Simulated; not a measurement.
Band topology of Bi₂TeO₂ with spin–orbit coupling — the program, plane waves and PAW

Space group Fmm2 (No. 42), 5 atoms in the cell of the first input below: a = 6.956 Å, b = 3.994 Å, c = 6.956 Å, α = 73.32°, β = 33.36°, γ = 73.32°.

The structure comes from the Materials Project database of computed cells (whether it is a measured phase wasn't checked), with its volume kept and shape and atoms relaxed (pressure 2.0 GPa with this functional, without spin–orbit coupling). Functional: PBE.

Input:

```yaml
crystal:
  lattice:
    - [0.0, 6.3574768286, 2.823957404]
    - [2.8238852363, 0.0, 2.823957404]
    - [2.8238852363, 6.3574768286, 0.0]
  atoms:
    - { symbol: Bi, position: [0.6509702648, 0.3463346137, 0.6536653863] }
    - { symbol: Bi, position: [0.3463346137, 0.6509702648, 0.3490297352] }
    - { symbol: O, position: [0.2477282502, 0.2477282502, 0.2522717498] }
    - { symbol: O, position: [0.7477282502, 0.7477282502, 0.7522717498] }
    - { symbol: Te, position: [0.9972330412, 0.9972330412, 0.0027669588] }
basis:
  ecutwfc: 420
  ecutrho_ratio: 4
kpoints:
  mp_grid: { grid: [6, 6, 6] }
hamiltonian:
  xc: pbe
scf:
  occupations: { method: gaussian, width: 0.05 }
output:
  forces: true
  stress: true
  eigenvalues: true
  populations: true
  topological_invariants: true
magnetization:
  noncollinear: true
  spin_orbit: true
```

```bash
dft run input.yaml --threads 8 --pin off --max-ram 15360MiB --backend cpu --events-out ev --progress --plain --runs-dir out
```

Time: 8.3 min on 8 threads of Arm Neoverse V1, on a shared host, peak memory 2.9 GiB.

Without spin–orbit coupling the gap on a 8×8×8 mesh is 0.00 eV (the bands touch or overlap there). With it, in a separate run (self-consistent on 8×8×8, bands on 10×10×10), the bands overlap in energy by 0.29 eV (an overlap on a mesh is a lower bound, as the extrema may lie between its points). The indices are those of the lowest 58 bands, and their direct separation from the next band is open. They come from Wilson loops on the time-reversal planes.

Question: The cell is scaled in volume by 0.96 and 1.05 with the atoms carried along. Do the indices change?

Answer: No.

```json
{"volume ratio": "0.96", "pressure with spin–orbit coupling (GPa)": "7.2", "smallest direct separation sampled (eV)": "0.559", "at k": "-0.50 0.00 -0.50", "separation": "open", "Z2": "(0;000)"}
{"volume ratio": "1.00", "pressure with spin–orbit coupling (GPa)": "2.7", "smallest direct separation sampled (eV)": "0.492", "at k": "-0.50 0.00 -0.50", "separation": "open", "Z2": "(0;000)"}
{"volume ratio": "1.05", "pressure with spin–orbit coupling (GPa)": "-1.6", "smallest direct separation sampled (eV)": "0.415", "at k": "-0.50 0.00 -0.50", "separation": "open", "Z2": "(0;000)"}
```

Caveats: Z2 indices don't see topology that rests on crystal symmetry, and an even number of inversions cancels; an overlap this small can be the functional's gap error, so the crystal may be a narrow-gap semiconductor; atoms feel forces of up to 0.10 eV/Å at volume ratio 1.00; atoms feel forces of up to 0.37 eV/Å at volume ratio 1.05; atoms feel forces of up to 0.54 eV/Å at volume ratio 0.96; bands overlap in energy, so the bands counted are not the filled states; the cell shown stands at 2.7 GPa, so it isn't this functional's equilibrium; the k-mesh was not tested.

The lowest 58 bands keep the trivial indices (0;000) at all three volumes. Strong spin–orbit coupling on Bi and Te therefore doesn't by itself yield a strong or weak topological phase here. The overlap of 0.29 eV is indirect: the bands stay separate at each sampled k-point, while their extrema at different k-points cross in energy, giving a compensated semimetal with electron and hole pockets. Layered Bi₂TeO₂ is, however, known as a narrow-gap semiconductor, so the semimetallic result probably reflects PBE placing the Bi 6p conduction states too low relative to the Te 5p valence states.

The smallest direct separation falls steadily from 0.559 to 0.415 eV on expansion, always at the zone boundary along the long stacking axis. This suggests that compression strengthens the Bi–Te hybridisation that pushes the two band sets apart there. Within the sampled range, neither compression nor expansion brings the bands near an inversion. Whether the narrowing would end in a band closing at still larger volumes remains undecided.
